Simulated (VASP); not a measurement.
# Zr5B4 in VASP: reference runs

How does Zr5B4 come out in PBE? The cell is run as given.

Everything below comes from runs of VASP 6.6.1. Logs are shortened: lines on timing, memory, paths and dates and some standing lists are left out, and cuts for length are marked.

**1. The cell of the first run**

The cell holds a slab with vacuum, 9 atoms: a = 3.288 Å, b = 3.288 Å, c = 25.739 Å, α = 90.00°, β = 90.00°, γ = 120.00°.

**2. Single point, PBE (the (1 1 1) slab of ZrB, cut from the database cell, not relaxed)**

The input, INCAR:

```
  PREC = Accurate
  ENCUT = 520
  EDIFF = 1E-7
  ISMEAR = -1
  SIGMA = 0.05
  LREAL = F
  LASPH = T
  NELM = 80
  ALGO = Normal
  ISIF = 2
  LWAVE = F
  LCHARG = F
  LDIPOL = T
  IDIPOL = 3
  DIPOL = 0.5 0.5 0.500
  GGA = PE
  NBANDS = 46
```

The input, KPOINTS:

```
Automatic mesh
0
Gamma
  9 9 1
```

The input, POSCAR:

```
Zr5B4
1.0
    3.2880465325      0.0000000000      0.0000000000
   -1.6440232663      2.8475318260      0.0000000000
    0.0000000000      0.0000000000     25.7387150069
Zr B
5 4
Direct
    0.6666666667      0.3333333333      0.2913898381
    0.3333333333      0.6666666667      0.3956949191
    0.0000000000      0.0000000000      0.5000000000
    0.6666666667      0.3333333333      0.6043050809
    0.3333333333      0.6666666667      0.7086101619
    0.0000000000      0.0000000000      0.3435423786
    0.6666666667      0.3333333333      0.4478474595
    0.3333333333      0.6666666667      0.5521525405
    0.0000000000      0.0000000000      0.6564576214
```

Potentials or basis: VASP PAW PBE potentials, release 64 (Zr_sv, B).

On the command line:

```sh
$ cat potpaw_PBE.64/Zr_sv/POTCAR potpaw_PBE.64/B/POTCAR > POTCAR
$ mpirun -np 1 vasp_std > vasp.out
```

OUTCAR:

```text
PREC = Accurate
   ENCUT = 520
   EDIFF = 1E-7
   ISMEAR = -1
   LREAL = F
   LASPH = T
   NELM = 80
   ISIF = 2
   GGA = PE

 ion  position               nearest neighbor table
   1  0.667  0.333  0.291-   6 2.33   6 2.33   6 2.33   2 3.29   2 3.29   2 3.29
   2  0.333  0.667  0.396-   7 2.32   7 2.32   7 2.32   6 2.33   6 2.33   6 2.33   3 3.29   3 3.29
                             3 3.29   1 3.29   1 3.29   1 3.29
   3  0.000  0.000  0.500-   7 2.33   8 2.33   7 2.33   8 2.33   7 2.33   8 2.33   2 3.29   4 3.29
                             2 3.29   4 3.29   4 3.29   2 3.29
   4  0.667  0.333  0.604-   8 2.32   8 2.32   8 2.32   9 2.33   9 2.33   9 2.33   3 3.29   3 3.29
                             3 3.29   5 3.29   5 3.29   5 3.29
   5  0.333  0.667  0.709-   9 2.33   9 2.33   9 2.33   4 3.29   4 3.29   4 3.29
   6  0.000  0.000  0.344-   1 2.33   2 2.33   1 2.33   2 2.33   1 2.33   2 2.33
   7  0.667  0.333  0.448-   2 2.32   2 2.32   2 2.32   3 2.33   3 2.33   3 2.33
   8  0.333  0.667  0.552-   4 2.32   4 2.32   4 2.32   3 2.33   3 2.33   3 2.33
   9  0.000  0.000  0.656-   5 2.33   4 2.33   5 2.33   4 2.33   5 2.33   4 2.33

  LATTYP: Found a hexagonal cell.
 ALAT       =     3.2880465325
 C/A-ratio  =     7.8279655572

  Lattice vectors:

 A1 = (   3.2880465325,   0.0000000000,   0.0000000000)
 A2 = (  -1.6440232663,   2.8475318260,   0.0000000000)
 A3 = (   0.0000000000,   0.0000000000,  25.7387150069)

Analysis of symmetry for initial positions (statically):
=====================================================================
 Subroutine PRICEL returns:
 Original cell was already a primitive cell.

 Routine SETGRP: Setting up the symmetry group for a
 hexagonal supercell.

 Subroutine GETGRP returns: Found 12 space group operations
 (whereof 12 operations were pure point group operations)
 out of a pool of 24 trial point group operations.

The static configuration has the point symmetry D_3d.

Analysis of symmetry for dynamics (positions and initial velocities):
=====================================================================
 Subroutine PRICEL returns:
 Original cell was already a primitive cell.

 Routine SETGRP: Setting up the symmetry group for a
 hexagonal supercell.

 Subroutine GETGRP returns: Found 12 space group operations
 (whereof 12 operations were pure point group operations)
 out of a pool of 24 trial point group operations.

The dynamic configuration has the point symmetry D_3d.

 Subroutine INISYM returns: Found 12 space group operations
 (whereof 12 operations are pure point group operations),
 and found     1 'primitive' translations

----------------------------------------------------------------------------------------

                                     Primitive cell

  volume of cell :     240.9869

  direct lattice vectors                    reciprocal lattice vectors
     3.288046533  0.000000000  0.000000000     0.304131949  0.175590663  0.000000000
    -1.644023266  2.847531826  0.000000000     0.000000000  0.351181325  0.000000000
     0.000000000  0.000000000 25.738715007     0.000000000  0.000000000  0.038851978

  length of vectors
     3.288046533  3.288046533 25.738715007     0.351181325  0.351181325  0.038851978

  position of ions in fractional coordinates (direct lattice)
     0.666666667  0.333333333  0.291389838
     0.333333333  0.666666667  0.395694919
     0.000000000  0.000000000  0.500000000
     0.666666667  0.333333333  0.604305081
     0.333333333  0.666666667  0.708610162
     0.000000000  0.000000000  0.343542379
     0.666666667  0.333333333  0.447847459
     0.333333333  0.666666667  0.552152541
     0.000000000  0.000000000  0.656457621

  ion indices of the primitive-cell ions
   primitive index   ion index
                 1           1
                 2           2
                 3           3
                 4           4
                 5           5
                 6           6
                 7           7
                 8           8
                 9           9

----------------------------------------------------------------------------------------

 KPOINTS: Automatic mesh

Automatic generation of k-mesh.
 Grid dimensions read from file:
 generate k-points for:    9    9    1

 Generating k-lattice:

  Cartesian coordinates                     Fractional coordinates (reciprocal lattice)
     0.033792439  0.019510074  0.000000000     0.111111111 -0.000000000  0.000000000
     0.000000000  0.039020147  0.000000000     0.000000000  0.111111111  0.000000000
     0.000000000  0.000000000  0.038851978     0.000000000  0.000000000  1.000000000

  Length of vectors
     0.039020147  0.039020147  0.038851978

  Shift w.r.t. Gamma in fractional coordinates (k-lattice)
     0.000000000  0.000000000  0.000000000

 Subroutine IBZKPT returns following result:
 ===========================================

 Found     12 irreducible k-points:

 Following reciprocal coordinates:
            Coordinates               Weight
  0.000000  0.000000  0.000000      1.000000
  0.111111  0.000000  0.000000      6.000000
  0.222222 -0.000000  0.000000      6.000000
  0.333333 -0.000000  0.000000      6.000000
  0.444444 -0.000000  0.000000      6.000000
  0.111111  0.111111  0.000000      6.000000
  0.222222  0.111111  0.000000     12.000000
  0.333333  0.111111  0.000000     12.000000
  0.444444  0.111111  0.000000      6.000000
  0.222222  0.222222  0.000000      6.000000
  0.333333  0.222222  0.000000     12.000000
  0.333333  0.333333  0.000000      2.000000
   k-points           NKPTS =     12   k-points in BZ     NKDIM =     12   number of bands    NBANDS=     46
   number of dos      NEDOS =    301   number of ions     NIONS =      9
   total plane-waves  NPLWV = 110592
   dimension x,y,z NGX =    24 NGY =   24 NGZ =  192
   dimension x,y,z NGXF=    48 NGYF=   48 NGZF=  384
   ions per type =               5   4
   NGX,Y,Z   is equivalent  to a cutoff of  12.13, 12.13, 12.40 a.u.
   NGXF,Y,Z  is equivalent  to a cutoff of  24.27, 24.27, 24.80 a.u.
 SYSTEM =  unknown system
   PREC   = accura    normal or accurate (medium, high low for compatibility)
   ISTART =      0    job   : 0-new  1-cont  2-samecut
   ICHARG =      2    charge: 1-file 2-atom 10-const
   ISPIN  =      1    spin polarized calculation?
   LNONCOLLINEAR =      F non collinear calculations
   LSORBIT =      F    spin-orbit coupling
   LASPH  =      T    aspherical Exc in radial PAW
   ENCUT  =  520.0 eV  38.22 Ry    6.18 a.u.   6.11  6.11 47.86*2*pi/ulx,y,z
   NELM   =     80;   NELMIN=  2; NELMDL= -5     # of ELM steps
   EDIFF  = 0.1E-06   stopping-criterion for ELM
   LREAL  =      F    real-space projection
   EDIFFG = 0.1E-05   stopping-criterion for IOM
   NSW    =      0    number of steps for IOM
   IBRION =     -1    ionic relax: 0-MD 1-quasi-New 2-CG
   NFREE  =      0    steps in history (QN), initial steepest desc. (CG)
   ISIF   =      2    stress and relaxation
   ISYM   =      2    0-nonsym 1-usesym 2-fastsym
   POTIM  = 0.5000    time-step for ionic-motion
   TEBEG  =    0.0;   TEEND  =   0.0 temperature during run
   PSTRESS=    0.0 pullay stress
   NELECT =      72.0000    total number of electrons
   NUPDOWN=      -1.0000    fix difference up-down
   EMIN   =  10.00;   EMAX   =-10.00  energy-range for DOS
   EFERMI =   0.00;   METHOD = LEGACY
   ISMEAR =    -1;   SIGMA  =   0.05  broadening in eV -4-tet -1-fermi 0-gaus
   EFERMI_NEDOS =   21; number of points for ismear=-14 and -15
   IALGO  =     38    algorithm
   IMIX   =      4    mixing-type and parameters
     AMIX     =   0.40;   BMIX     =  1.00
     AMIX_MAG =   1.60;   BMIX_MAG =  1.00
  volume/ion in A,a.u.               =      26.78       180.70
  Fermi-wavevector in a.u.,A,eV,Ry     =   1.094430  2.068172 16.296736  1.197776
  Thomas-Fermi vector in A             =   2.230734
   LORBIT       =      0    0 simple, 1 ext, 2 COOP (PROOUT), +10 PAW based schemes
   GGA     = PE    functional components
   LHFCALC =     F    Hartree Fock is set to
   AEXX    =    0.0000 exact exchange contribution
   IVDW    =     0    specifies the selected vdW correction
   LEPSILON=     F    determine dielectric tensor
   LRPA    =     F    only Hartree local field effects (RPA)
 non-spin polarized calculation
  energy-cutoff  :      520.00
  volume of cell :      240.99
 maximum number of plane-waves:      6552
   NGX = 13   NGY = 13   NGZ = 95

 dipolmoment           0.000000      0.000000      0.000000 electrons x Angstroem

 number of electron      71.9999999 magnetization

 dipolmoment           0.000000      0.000000     -0.000000 electrons x Angstroem

 Free energy of the ion-electron system (eV)
  ---------------------------------------------------
  ext. energy  EPLUGINS =         0.00000000
  ---------------------------------------------------
  free energy    TOTEN  =       -70.04672638 eV

  energy without entropy =      -69.98711288  energy(sigma->0) =      -70.01691963

 E-fermi :   2.9625     XC(G=0):  -7.0223

 val. band max:        2.9560582072   @ k =   0.3333  -0.0000   0.0000
 cond. band min:       2.9640691068   @ k =   0.3333  -0.0000   0.0000
 fundamental gap:      0.0080108997
 Fermi energy:         2.9625049188

 k-point     1 :       0.0000    0.0000    0.0000
  band No.  band energies     occupation
      1     -45.5310      2.00000
      2     -45.5310      2.00000
      3     -43.9931      2.00000
      4     -43.9864      2.00000
      5     -43.7275      2.00000
      6     -23.7564      2.00000
[... 38 lines left out ...]
     45       5.9698      0.00000
     46       6.1585      0.00000
[... 498 lines left out ...]
      6     -23.7285      2.00000
[... 38 lines left out ...]
     45       7.5380      0.00000
     46       7.6703      0.00000

------------------------ aborting loop because EDIFF is reached ----------------------------------------

 vacuum level on the upper side and lower side of the slab       (xc-potential included)        -0.210        -0.210

  FORCE on cell =-STRESS in cart. coord.  units (eV):
  Direction    XX          YY          ZZ          XY          YZ          ZX
  --------------------------------------------------------------------------------------
  -------------------------------------------------------------------------------------
  Total       18.2521449     18.2521449     15.8785699     -0.0000000      0.0000000      0.0000000
  in kB      121.3475708    121.3475708    105.5670934     -0.0000000      0.0000000      0.0000000
  external PRESSURE =     116.0874117 kB  Pullay stress =       0.0000000 kB

 VOLUME and BASIS-vectors are now :
 -----------------------------------------------------------------------------
  energy-cutoff  :      520.00
  volume of cell :      240.99
      direct lattice vectors                 reciprocal lattice vectors
     3.288046533  0.000000000  0.000000000     0.304131949  0.175590663  0.000000000
    -1.644023266  2.847531826  0.000000000     0.000000000  0.351181325  0.000000000
     0.000000000  0.000000000 25.738715007     0.000000000  0.000000000  0.038851978

 POSITION                                       TOTAL-FORCE (eV/Angst)
 -----------------------------------------------------------------------------------
      1.64402      0.94918      7.50000        -0.000000      0.000000     -0.049596
     -0.00000      1.89835     10.18468        -0.000000      0.000000     -0.529373
      0.00000      0.00000     12.86936         0.000000      0.000000      0.000000
      1.64402      0.94918     15.55404         0.000000     -0.000000      0.529373
     -0.00000      1.89835     18.23872         0.000000     -0.000000      0.049596
      0.00000      0.00000      8.84234         0.000000      0.000000     -1.632000
      1.64402      0.94918     11.52702        -0.000000      0.000000      0.212184
     -0.00000      1.89835     14.21170         0.000000     -0.000000     -0.212184
      0.00000      0.00000     16.89638         0.000000      0.000000      1.632000
 -----------------------------------------------------------------------------------
    total drift:                               -0.000000      0.000000     -0.000000

  FREE ENERGIE OF THE ION-ELECTRON SYSTEM (eV)
  ---------------------------------------------------
  free  energy   TOTEN  =       -70.0467263836 eV

  energy  without entropy=      -69.9871128789  energy(sigma->0) =      -70.01691963

 vacuum level on the upper side and lower side of the slab         6.836         6.836
```

It took 2.5 min on 1 thread of Intel Xeon 6975P-C (Granite Rapids), shared host; peak memory 0.36 GiB.

Results:

```yaml
Free_energy: -70.0467 eV
Largest_force: 1.632 eV/Å
Band_gap_on_the_k_mesh: none (metal or under the smearing width)
```

Forces on the atoms (eV/Å):
```
Zr   0.000  0.000 -0.050
Zr   0.000  0.000 -0.529
Zr   0.000  0.000  0.000
Zr   0.000  0.000  0.529
Zr   0.000  0.000  0.050
B    0.000  0.000 -1.632
B    0.000  0.000  0.212
B    0.000  0.000 -0.212
B    0.000  0.000  1.632
```
